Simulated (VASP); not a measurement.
The system is SnAs.

```
CELL_PARAMETERS angstrom
0.00000 2.84050 2.84050
2.84050 0.00000 2.84050
2.84050 2.84050 0.00000
ATOMIC_POSITIONS crystal
Sn 0.00000 0.00000 0.00000
As 0.50000 0.50000 0.50000
```

| Quantity | Value |
| --- | --- |
| Program | VASP 6.6.1 |
| Task | relaxation of cell and atoms |
| Functional | PBEsol |
| Potentials or basis | VASP PAW PBE potentials, release 64 (Sn_d, As) |
| Cutoff | 520 eV |
| k mesh | 2 × 2 × 2 |
| Occupations | gaussian, width 0.1 eV |
| Spin | no spin polarisation |

At the start: pressure 10.5 GPa; volume 22.92 Å³/atom.

**Question.** Where does the relaxation end?

**Answer.** Over 3 steps the energy falls by 86.2 meV/atom and the volume is 25.90 Å³/atom (+13.0 %); space group Fm-3m (No. 225, to 0.05 Å).

Step by step:
| step | energy change (eV) | largest force (eV/Å) | pressure (GPa) | volume (Å³) |
| --- | --- | --- | --- | --- |
| 1 | 0.0000 | 0.0000 | 10.48 | 45.84 |
| 2 | -0.1000 | 0.0000 | -4.47 | 56.52 |
| 3 | -0.1724 | 0.0000 | -0.01 | 51.80 |

Final structure:
```xyz
2
Lattice="0.0000 2.9587 2.9587 2.9587 0.0000 2.9587 2.9587 2.9587 0.0000" Properties=species:S:1:pos:R:3 pbc="T T T"
Sn    0.0000    0.0000    0.0000
As    2.9587    2.9587    2.9587
```

Caveat: the k mesh is coarse (spacing up to 0.96 Å⁻¹), so the values aren't converged; the PAW data sets were made with another functional, which shifts forces and pressure a little; the volume moved by +13 % from the deposited cell, more than functionals usually miss.

The PBEsol cell relaxation behind this (2 atoms in its input) took 24 s (wall time) on one MPI rank of Intel Xeon Platinum 8375C (Ice Lake). Launch command: `mpirun -np 1 vasp_std > vasp.out`. The host was shared, so the time is rough.
